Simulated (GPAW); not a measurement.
Crystal: CuPd.

```xyz
2
Lattice="1.5173 -2.1970 0.0000 1.5173 2.1970 0.0000 0.0000 0.0000 4.1880" Properties=species:S:1:pos:R:3 pbc="T T T"
Pd    1.5173    0.0000    2.0940
Cu    0.0000    0.0000    0.0000
```

The cell comes from a database or a generator and needn't be the stable form of this composition.

* Program: GPAW 26.7.0
* Task: relaxation of cell and atoms
* Functional: PBEsol
* Dispersion: D4
* Potentials or basis: PAW data sets generated in the run's folder for this functional
* Cutoff: 600 eV
* Basis: pw
* k mesh: 8 × 8 × 5
* Occupations: fermi-dirac, width 0.05 eV
* Spin: no spin polarisation

At the start: pressure -10.4 GPa; volume 13.96 Å³/atom.

Q: Where does the relaxation end?

A: Over 15 steps the energy falls by 34.6 meV/atom and the volume is 13.09 Å³/atom (-6.3 %); space group Cmmm (No. 65, to 0.05 Å).

The path:
| step | energy change (eV) | largest force (eV/Å) | pressure (GPa) | volume (Å³) |
| --- | --- | --- | --- | --- |
| 1 | 0.0000 | 0.0000 | -10.41 | 27.92 |
| 2 | -0.0303 | 0.0000 | -7.68 | 27.38 |
| 3 | -0.0599 | 0.0000 | 1.04 | 26.02 |
| 4 | -0.0604 | 0.0000 | -0.05 | 26.17 |
| 5 | -0.0605 | 0.0000 | -0.03 | 26.17 |
| 6 | -0.0636 | 0.0000 | 3.10 | 25.78 |
| 7 | -0.0640 | 0.0000 | 0.80 | 26.06 |
| 8 | -0.0660 | 0.0000 | 0.81 | 26.06 |
| 9 | 0.0325 | 0.0000 | 3.25 | 26.10 |
| 10 | -0.0674 | 0.0000 | 0.24 | 26.14 |
| 11 | -0.0681 | 0.0000 | 0.05 | 26.17 |
| 12 | -0.0690 | 0.0000 | -0.25 | 26.23 |
| 13 | -0.0692 | 0.0000 | -0.08 | 26.19 |
| 14 | -0.0692 | 0.0000 | -0.04 | 26.19 |
| 15 | -0.0693 | 0.0000 | 0.07 | 26.18 |

Final structure:
```
Pd Cu
1.0
     1.39089   -2.21433    0.00000
     1.39089    2.21433    0.00000
     0.00000    0.00000    4.24949
Pd Cu
1 1
Cartesian
  1.3909 0.0000 2.1247
  0.0000 0.0000 0.0000
```

Caveat: with these Cu and Au data sets, volumes or pressures lay over 1.5 % or 2 GPa off other programs in two to four cells of ten; the real-space grid changes only in steps as the cell moves; pairwise dispersion overbinds metals, which lowers pressure and volume.

Timing: the PBEsol+D4 cell relaxation behind this (2 atoms in its input) took 5 min of wall time on one thread of Arm Neoverse V2. The host was shared, so the time is rough.
